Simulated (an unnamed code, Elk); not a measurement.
**CuCl: strain and displacement**

```
Cu Cl
1.0
     3.91000    0.00000    0.00000
    -1.95500    3.38616    0.00000
     0.00000    0.00000    6.42000
Cu Cl
2 2
Direct
  0.33333 0.66667 0.00000
  0.66667 0.33333 0.50000
  0.33333 0.66667 0.38500
  0.66667 0.33333 0.88500
```

Atom numbers follow the list: Cu1, Cu2, Cl3, Cl4.

The cell is COD entry 9008865, as deposited and not checked against the literature; nothing was relaxed.

All numbers below come from Elk 11.2.3 with local patches, DFT, PBE, all-electron APW+lo, Dirac cores, scalar-relativistic bands.

Sampling and basis: a Γ-centred 9×9×5 k mesh, Fermi–Dirac smearing of 0.0816 eV, R·Kmax = 8 on the mean sphere radius, lmax = 10, no spin polarisation; local orbitals for empty d or f shells were added to the species files; the unnamed code's LAPW agrees with Elk's plain run of this crystal within 0.15 eV in the gap (where the two part, Elk's levels and gaps are left out).

Semilocal functionals give too small gaps.

x, y and z are the Cartesian axes of the cell as listed; fractional coordinates follow a strain, and an engineering shear is twice the off-diagonal strain component.

Vzz stands for the principal value of largest size of the field-gradient tensor, whatever its axis.

Q: With this change (equal xy, yz and zx engineering shear strains of -3 %), what becomes of the field gradients and gap?

A: Vzz in 10²¹ V/m²: Cu1 0.96 → -1.07 (η = 0.90), Cu2 0.96 → 1.04 (η = 0.46), Cl3 -1.02 → -1.48 (η = 0.41), Cl4 -1.02 → -1.14 (η = 0.31); gap on the k mesh 0.44 → 0.43 eV.

Q: With this change (equal xy, yz and zx engineering shear strains of -1 %), what becomes of the field gradients and gap?

A: Vzz in 10²¹ V/m²: Cu1 0.96 → 0.97 (η = 0.39), Cu2 0.96 → 0.97 (η = 0.18), Cl3 -1.02 → -1.08 (η = 0.27), Cl4 -1.02 → -1.03 (η = 0.13); gap on the k mesh 0.44 → 0.43 eV.

Wall-clock with 4 atoms in the input: unnamed code, 80 s, on one thread of Intel Xeon 6975P-C (Granite Rapids) or Intel Xeon Platinum 8488C (Sapphire Rapids), where recorded. Time covers all that its run computed. Some hosts were shared with other jobs. The unnamed code was a development build.
